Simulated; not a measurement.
## NaIn: electron density at the nuclei under pressure

```
Na In
1.0
     0.00000    3.66600    3.66600
     3.66600    0.00000    3.66600
     3.66600    3.66600    0.00000
Na In
2 2
Direct
  0.00000 0.00000 0.00000
  0.25000 0.25000 0.25000
  0.50000 0.50000 0.50000
  0.75000 0.75000 0.75000
```

Atoms are numbered in the order listed.

The cell is COD entry 1538895, as deposited and not checked against the literature; nothing was relaxed.

No spin–orbit coupling, which matters for the heavy atoms here.

These are results of DFT, PBEsol, all-electron PAW with datasets made for the crystal, scalar-relativistic, not measurements.

Settings: a Γ-centred 9×9×9 k mesh, Fermi–Dirac smearing of 0.08 eV, cutoff 240 eV (chosen by the program for this cell), no spin polarisation.

The contact density is the mean electron density over the nuclear volume; its changes follow the s electrons' response to bonding and compression. Changes below are taken from the unscaled cell, where it is 5880.36 e/Å³ at Na1, 1.13133e+06 e/Å³ at In3.

The datasets are made afresh for each cell, so very small changes are uncertain.

Task: Does compression raise or lower the contact density at Na1?

Result: It raises it, by 0.18 e/Å³ over the whole range.

Task: Tabulate the changes with volume.

Result: 
```csv
V/V(cell),P (GPa),Δρ(0) Na1 (e/Å³),Δρ(0) In3 (e/Å³)
0.9400,1.6,0.10,-4.77
0.9600,1.0,0.07,-3.18
0.9800,0.4,0.03,-1.58
0.9900,0.1,0.02,-0.79
1.0000,-0.2,0.00,0.00
1.0100,-0.4,-0.01,0.79
1.0200,-0.7,-0.03,1.57
1.0400,-1.1,-0.06,3.10
1.0600,-1.5,-0.08,4.60
```

Cost: 9 timed runs behind this (inputs of 4 atoms) needed 13 to 26 s of wall time each (median 13 s), on one thread of Arm Neoverse V1. Launch command: `dft run input.yaml --threads 1 --pin off --max-ram 4096MiB --backend cpu --events-out ev --progress --plain --runs-dir out`. The hosts were shared, so the times are rough. The program was a development build.
